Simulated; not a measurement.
YHSe:

```
CELL_PARAMETERS angstrom
3.84093 0.00000 0.00000
-1.92047 3.32634 0.00000
0.00000 0.00000 3.91555
ATOMIC_POSITIONS crystal
Y 0.00000 0.00000 0.00000
Se 0.66667 0.33333 0.50000
H 0.33333 0.66667 0.00000
```

The cell comes from a database or a generator and needn't be the stable form of this composition.

Base run:

* Program: an electronic-structure code
* Functional: LDA
* Potentials or basis: built-in PAW
* Cutoff: 420 eV (not typed: the program's choice for these potentials)
* k mesh: 5 × 5 × 4
* Occupations: fermi-dirac, width 0.05 eV
* Spin: no spin polarisation

Its results: band gap on the k mesh 1.36 eV, indirect (least direct gap 1.74 eV); pressure -5.5 GPa.

Problem. The run is repeated on the same cell with these changes: functional from LDA to HSE06. What comes out?

Solution. Band gap on the k mesh 2.30 eV, indirect (least direct gap 2.73 eV); pressure -0.9 GPa.

HSE06 gives the wider gap, since exact exchange removes part of the self-interaction.

Caveats: the PAW data sets come from PBE, with cores solved anew for the run's functional, which leaves a small shift of forces and pressure; the thresholds are loose for stress (some runs).

Wall times with 3 atoms in the input: LDA band structure, 5.8 s; HSE06 band structure, 2.9 min. They ran on 2 threads of Arm Neoverse V1. Each time covers all that its run computed. The hosts were shared with other jobs. The program was a development build.
